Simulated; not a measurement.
Task: a charge-density difference against the sublattices of LuTl, space group P4/mmm, with the Python package of the program (0.2.0). Give the script and its output. Use (first run): LDA, PAW, cutoff 460 eV, 8×8×7 k-points, cold smearing of 0.1 eV.

```cif
data_structure
_symmetry_space_group_name_H-M 'P 1'
_symmetry_Int_Tables_number 1
_cell_length_a 3.5949
_cell_length_b 3.5949
_cell_length_c 3.9415
_cell_angle_alpha 90.000
_cell_angle_beta 90.000
_cell_angle_gamma 90.000
_cell_volume 50.94
loop_
_atom_site_label
_atom_site_type_symbol
_atom_site_fract_x
_atom_site_fract_y
_atom_site_fract_z
_atom_site_occupancy
Lu1 Lu 0.00000 0.00000 0.00000 1
Tl1 Tl 0.50000 0.50000 0.50000 1
```

The script, `lutl.py`:
```python
"""Density of LuTl less that of its sublattices."""

import logging
import sys

import dft as az
import numpy as np

logging.basicConfig(stream=sys.stdout, format="[%(levelname)s] %(message)s")
log = logging.getLogger("run")
log.setLevel(logging.INFO)

VECTORS = np.array([
    [3.59487, 0.0, 0.0],
    [0.0, 3.59487, 0.0],
    [0.0, 0.0, 3.94151],
])
SITES = [
    ("Lu", (0.0, 0.0, 0.0)),
    ("Tl", (0.5, 0.5, 0.5)),
]


def make_crystal(cell):
    crystal = az.Crystal(lattice=az.Lattice.of(cell))
    for symbol, position in SITES:
        crystal = crystal.atom(symbol, position)
    return crystal


def main() -> None:
    # same cell, cutoff and mesh for the crystal and its parts
    def solve(crystal):
        return (
            crystal.calculation()
            .functional("lda")
            .occupations("Marzari-Vanderbilt", width=0.1)
            .basis(460, grid_basis="typed")
            .kpoints(8, 8, 7)
            .density()
            .run(threads=1)
        )


    whole = solve(make_crystal(VECTORS))
    difference = whole.density().channels[0].density_e_per_ang3.copy()
    binding = whole.report["free_energy_ev"]
    for element in ["Lu", "Tl"]:
        part = az.Crystal(lattice=az.Lattice.of(VECTORS))
        for symbol, position in SITES:
            if symbol == element:
                part = part.atom(symbol, position)
        alone = solve(part)
        difference -= alone.density().channels[0].density_e_per_ang3
        binding -= alone.report["free_energy_ev"]
        log.info(f"{element} sublattice: {alone.report['n_electrons']:g} electrons, {alone.report['n_iterations']} iterations")

    voxel = abs(np.linalg.det(VECTORS)) / difference.size
    log.info(f"energy of the crystal less its unpolarised sublattices: {binding / len(SITES):.4f} eV/atom")
    log.info(f"net charge of the difference {difference.sum() * voxel:.5f} e, charge rearranged {0.5 * np.abs(difference).sum() * voxel:.3f} e")
    log.info(f"extremes {difference.min():.4f} and {difference.max():.4f} e/A^3")
    for (symbol, position) in SITES:
        index = tuple(int(round(p * n)) % n for p, n in zip(position, difference.shape))
        log.info(f"  change of the pseudo-density at the grid point nearest {symbol}: {difference[index]:+.4f} e/A^3")
    profile = difference.mean(axis=(0, 1))
    print("planar mean along the third vector:", np.round(profile[:: max(len(profile) // 12, 1)], 4))


if __name__ == "__main__":
    main()
```

```console
$ python lutl.py
[INFO] Lu sublattice: 25 electrons, 8 iterations
[INFO] Tl sublattice: 13 electrons, 6 iterations
[INFO] energy of the crystal less its unpolarised sublattices: -1.5294 eV/atom
[INFO] net charge of the difference -0.00000 e, charge rearranged 0.274 e
[INFO] extremes -0.0934 and 0.0403 e/A^3
[INFO]   change of the pseudo-density at the grid point nearest Lu: -0.0934 e/A^3
[INFO]   change of the pseudo-density at the grid point nearest Tl: +0.0303 e/A^3
planar mean along the third vector: [-0.0086 -0.004   0.0045  0.0099  0.0088  0.0007 -0.0072 -0.0084 -0.0084
 -0.0072  0.0007  0.0088  0.0099  0.0045 -0.004 ]
```

What to keep in mind:
- The mesh is modest for a metal, so energies can be off by several to tens of meV an atom and pressures by half a GPa or more; differences at equal mesh fare better.
- Spin-orbit coupling, which matters for elements this heavy, is left out.
- Grid values close to the nuclei reflect the PAW or pseudopotential construction, not the all-electron fields.
- This cell is a computed structure, which may not be the phase found in nature.
- Charge moved counts every rearrangement, bonding and polarisation too, and is no transfer between atoms; the bare sublattices are artificial references. Values near the nuclei depend on the potentials.
- Hardware and time: 11 s on 1 thread of Arm Neoverse V1 (shared host), peak memory 0.42 GiB.
